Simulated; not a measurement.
**Ni: checking an input**

We look at Ni: an experimental structure (space group Fm-3m), with 1 atom per cell. The computed pressure is over 10 GPa in size, so the cell is far from the computed equilibrium volume. Source: COD entry 9012985; it may be a high-temperature, high-pressure or metastable form.

Level of theory: DFT, LDA, PAW, plane waves, scalar-relativistic.

```yaml
crystal:
  lattice:
    - [0.0, 1.7675, 1.7675]
    - [1.7675, 0.0, 1.7675]
    - [1.7675, 1.7675, 0.0]
  atoms:
    - { symbol: Ni, position: [0.0, 0.0, 0.0], spin: 2.0 }
magnetization:
  spin_polarized: true
hamiltonian:
  xc: lda
  pseudopotentials: { kind: paw }
basis:
  ecutwfc: 60
kpoints:
  mp_grid: { grid: [12, 12, 12] }
scf:
  occupations: { method: fermi_dirac, width: 0.1 }
  lower_state_search: "off"
  max_iter: 70
output:
  forces: true
  stress: true
```

A small moment in a metal is sensitive to the mesh and the smearing. With one magnetic atom in the cell its copies can only be parallel; orders in a larger cell may lie lower. Only one magnetic start was run, with no search, so the state need not be the lowest.

Command:
```sh
dft run input.yaml --threads 2 --pin off --max-ram 5120MiB --backend cpu --events-out ev --progress --plain --runs-dir out
```

Machine: 2 threads of Arm Neoverse V2 (shared host).

Task: Does the program run this input?

Result: No, it refuses it: inconsistent input (basis.ecutwfc, kpoints): the smallest per-k basis holds n_pw = 6 plane waves (k-point 42, counted from 0 among those solved) but the deck needs at least 10 band(s) per channel, and no run solves more bands than the smallest per-k basis has plane waves [...]

Task: What has to change?

Result: The setting at fault is “cutoff 60 eV”: with Fermi–Dirac smearing of 0.1 eV and the automatic number of bands the same cell converges in 10 iterations, spin-polarised, site moments Ni1 0.64 μB, total 0.61 μB per cell, no gap on the k-mesh.
